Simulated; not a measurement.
# Ca3PbO: strain energy, fitted

Ca3PbO, Pm-3m, a = 4.837 Å. The structure is a COD entry; whether it is the stable form wasn't checked. The program: r2SCAN, PAW, 500 eV, Γ-centred 8×8×8 mesh on 5 atoms, Gaussian smearing 0.01 eV; no spin polarisation. Series: uniaxial strain along a, with b, c and atoms relaxed; x is the strain in per cent. y is the free energy over the unstrained cell, V0 = 22.631 Å³/atom.

```tsv
x (%)	y (meV/atom)
-3.0	?
-2.0	3.15
-1.0	0.77
0.0	0.00
1.0	0.73
2.0	2.86
3.0	6.26
```

Question: Fit y = c2 x² + c3 x³ to the other rows, turn c2 into a modulus, and predict the missing energy.

Answer: Least squares on the rows shown. y = 0.7509 x² − 0.01839 x³. In eV per unit strain² c2 is 7.509; this is Young's modulus along the axis (E = ½ Y V0 ε²): 2 × 7.509 × 160.2 / (22.631) = 106 GPa. At x = -3.0 the fit asked for gives 7.25 meV/atom. The run gave 7.22 meV/atom, so the fit is 0.03 meV/atom too high, a small miss on the scale of the series.

Spin–orbit coupling is left out, which can shift energies with elements as heavy as these.

Time and hardware: 11 of the runs behind this (inputs of 5 atoms) took 18 to 58 s of wall time each (median 54 s), on one thread of Arm Neoverse V1 or Intel Xeon 6975P-C (Granite Rapids). The hosts were shared with other jobs. The program was a development build.
